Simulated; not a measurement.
**YB2: strain energy, fitted**

YB2, P6/mmm, a = 3.273 Å, c = 3.826 Å. The structure is a COD entry; whether it is the stable form wasn't checked. The program: PBEsol, PAW, 420 eV, Γ-centred 15×15×12 mesh on 3 atoms, Gaussian smearing 0.10 eV; no spin polarisation. Series: strain along c alone, the other axes held, atoms fixed by symmetry; x is the strain in per cent. y is the free energy over the unstrained cell, V0 = 11.828 Å³/atom.

```tsv
x (%)	y (meV/atom)
-6.0	51.37
-4.0	?
-2.0	5.28
0.0	0.00
2.0	4.93
4.0	19.03
6.0	41.43
```

Question: Fit y = c2 x² + c3 x³ to the other rows, turn c2 into a modulus, and predict the missing energy.

Answer: Least squares on the rows shown. y = 1.2881 x² − 0.023078 x³. In eV per unit strain² c2 is 12.88; this is C33 with relaxed ions (E = ½ C33 V0 ε²): 2 × 12.88 × 160.2 / (11.828) = 349 GPa. At x = -4.0 the fit asked for gives 22.09 meV/atom. The run gave 22.01 meV/atom, so the fit is 0.08 meV/atom too high, within twice the rms miss on the fitted rows (0.06 meV/atom).

Run times: 7 of the runs behind this (PBEsol single point; inputs of 3 atoms) took 2.3 to 6.5 s of wall time each (median 2.4 s), on one thread (processor not recorded). The program was a development build.
